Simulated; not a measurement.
A 4-atom cell of LiC (Immm) from a materials database, relaxed with r2SCAN. Space group Immm (No. 71), orthorhombic; a = 3.611 Å, b = 4.822 Å, c = 5.358 Å in the conventional setting, 11.66 Å³ an atom. Li has 6 C at 2.20–2.37 Å; C has 1 C at 1.25 Å and 6 Li at 2.20–2.37 Å.

The axes x, y and z are those of this cell:
```yaml
crystal:
  lattice:
    - [-1.80540, 2.41098, 2.67887]
    - [1.80540, -2.41098, 2.67887]
    - [1.80540, 2.41098, -2.67887]
  atoms:
    - { symbol: Li, position: [0.73875, 0.23875, 0.50000] }
    - { symbol: Li, position: [0.26125, 0.76125, 0.50000] }
    - { symbol: C, position: [0.87045, 0.00000, 0.87045] }
    - { symbol: C, position: [0.12955, 0.00000, 0.12955] }
```

Unstrained: With PBE the valence top lies at W and the conduction bottom at Γ, 3.328 eV higher; the smallest vertical gap, at Γ, is 3.624 eV. r2SCAN gives an indirect gap of 3.755 eV, from W to Γ; the least direct gap is 3.980 eV at Γ. With HSE06 the gap is 4.725 eV and direct, at Γ. Meshes: PBE 8×8×8, r2SCAN 8×8×8, HSE06 6×6×6. Strains are changes of length per length, and xy shears are angles. After each strain the atoms were relaxed again with r2SCAN in this cell and within any symmetry left, so distortions that break it or need a larger cell weren't tested; points keep the names that they have in the unstrained zone. The values are computed, spin-unpolarised, and not measurements.

Q: Estimate what isotropic +0.93 % on every length does to the gap.

A: PBE: the gap goes from 3.328 to 3.378 eV (+0.050 eV). r2SCAN: the gap goes from 3.755 to 3.807 eV (+0.052 eV). HSE06: the gap goes from 4.725 to 4.777 eV (+0.052 eV). The r2SCAN energy rises by 1.2 meV an atom.

Q: Estimate what xy shear, engineering strain (angle) -5.56 % does to the gap.

A: PBE: the gap goes from 3.328 to 3.334 eV (+0.006 eV); the edges go from W → Γ to (0.286, 0.286, 0.214) → Γ. r2SCAN: the gap goes from 3.755 to 3.761 eV (+0.006 eV); the edges go from W → Γ to (0.286, 0.286, 0.214) → Γ. HSE06: the gap goes from 4.725 to 4.724 eV (-0.001 eV). The r2SCAN energy rises by 2.0 meV an atom.

Q: Estimate what epitaxial +2.09 % in the xy plane, free normal strain -0.60 % does to the gap.

A: PBE: the gap goes from 3.328 to 3.491 eV (+0.163 eV). r2SCAN: the gap goes from 3.755 to 3.924 eV (+0.169 eV). HSE06: the gap goes from 4.725 to 4.830 eV (+0.105 eV); it turns from direct (Γ) to indirect (Γ–X (0.33) → Γ). The r2SCAN energy rises by 3.9 meV an atom.

Q: Estimate what uniaxial +0.3 % along x, other directions held does to the gap.

A: PBE: the gap goes from 3.328 to 3.345 eV (+0.017 eV). r2SCAN: the gap goes from 3.755 to 3.773 eV (+0.018 eV). HSE06: the gap goes from 4.725 to 4.749 eV (+0.024 eV). The r2SCAN energy rises by 0.0 meV an atom.

Where an edge lies off the special points, it is a point of the mesh or the k point where a search put PBE's edge or least direct gap, reused for the other functionals, whose own edges may lie a little apart.

Coordinates of k points refer to the reciprocal vectors of the primitive cell of the runs.

The meshes of the hybrids are coarse, so their gaps aren't converged to the digits shown.

Wall-clock times with 4 atoms in the input: PBE single point (5 runs), 1.1 to 1.6 s each; r2SCAN single point (5 runs), 2.7 to 4 s each; HSE06 single point (5 runs), 31 to 41 s each. They ran on 4 threads of Arm Neoverse V2. Launch command: `dft run input.yaml --threads 4 --pin off --max-ram 4608MiB --backend cpu --events-out ev --progress --plain --runs-dir out`. Each time covers all that its run computed. The hosts were shared with other jobs. The program was a development build.
